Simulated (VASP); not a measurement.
Crystal: Sr3AsN.

```
Sr As N
1.0
     5.10975   -0.00509   -0.00146
    -0.00509    5.04746   -0.01409
    -0.00146   -0.01409    5.11345
Sr As N
3 1 1
Direct
  0.00620 0.50325 0.49681
  0.49834 0.00059 0.50228
  0.49832 0.49672 0.00145
  0.99709 0.00136 0.99903
  0.50004 0.49808 0.50042
```

The cell comes from a database or a generator and needn't be the stable form of this composition.

The cell isn't the ideal one: all atoms moved at random, sigma 0.02 Å a component, cell strained at random, sigma 0.01.

```yaml
Program: VASP 6.6.1
Task: relaxation of cell and atoms
Functional: PBE
Potentials_or_basis: VASP PAW PBE potentials, release 64 (Sr_sv, As, N)
Cutoff: 600 eV
k_mesh: 5 × 5 × 5
Occupations: gaussian, width 0.05 eV
Spin: no spin polarisation
```

At the start: pressure 1.0 GPa; volume 26.38 Å³/atom.

Q: Where does the relaxation end?

A: Over 10 steps the energy falls by 3.9 meV/atom and the volume is 26.86 Å³/atom (+1.8 %); space group Pm-3m (No. 221, to 0.05 Å).

The path:
```csv
step,energy change (eV),largest force (eV/Å),pressure (GPa),volume (Å³)
1,0.0000,0.2970,0.97,131.88
2,-0.0164,0.1533,-0.18,134.96
3,-0.0165,0.1475,-0.21,135.09
4,-0.0184,0.0770,-0.07,134.63
5,-0.0188,0.0307,0.04,134.30
6,-0.0188,0.0318,0.04,134.32
7,-0.0190,0.0224,0.01,134.41
8,-0.0190,0.0248,-0.02,134.47
9,-0.0191,0.0223,0.00,134.43
10,-0.0193,0.0135,0.04,134.31
```

Final structure:
```xyz
5
Lattice="5.1223 -0.0006 -0.0001 -0.0006 5.1193 -0.0015 -0.0001 -0.0015 5.1218" Properties=species:S:1:pos:R:3 pbc="T T T"
Sr    0.0002    2.5653    2.5546
Sr    2.5638    5.1177    2.5671
Sr    2.5639    2.5502   -0.0006
As    5.1171   -0.0005    5.1203
N     2.5590    2.5603    2.5594
```

Cost: the PBE cell relaxation behind this (5 atoms in its input) took 12 min (wall time) on one MPI rank of Intel Xeon 6975P-C (Granite Rapids). Launch command: `mpirun -np 1 vasp_std > vasp.out`. The host was shared with other jobs, which can slow a run.
